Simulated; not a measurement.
Crystal: ZrN.

```
Zr N
1.0
     0.00000    2.30000    2.30000
     2.30000    0.00000    2.30000
     2.30000    2.30000    0.00000
Zr N
1 1
Direct
  0.50000 0.50000 0.50000
  0.00000 0.00000 0.00000
```

Base run:

| Property | Result |
| --- | --- |
| Program | unnamed code |
| Functional | PBE |
| Potentials or basis | all-electron LAPW, scalar-relativistic |
| Cutoff | 281 eV (chosen from the basis error) |
| Basis error allowed | 0.001 eV/atom |
| k mesh | 10 × 10 × 10 |
| Occupations | gaussian, width 0.015 eV |
| Spin | no spin polarisation |

Its results: pressure -0.8 GPa.

Problem. The run is repeated on the same cell with these changes: functional from PBE to r2SCAN; occupations from gaussian, width 0.015 eV to fermi-dirac, width 0.05 eV. What comes out?

Solution. Pressure -2.3 GPa.

Wall times with 2 atoms in the input: PBE single point, 7.8 s; r2SCAN band structure, 14 s. They ran on one thread of Arm Neoverse V1. The times give a sense of scale, and aren't a controlled comparison. The hosts were shared, and the program was a development build.
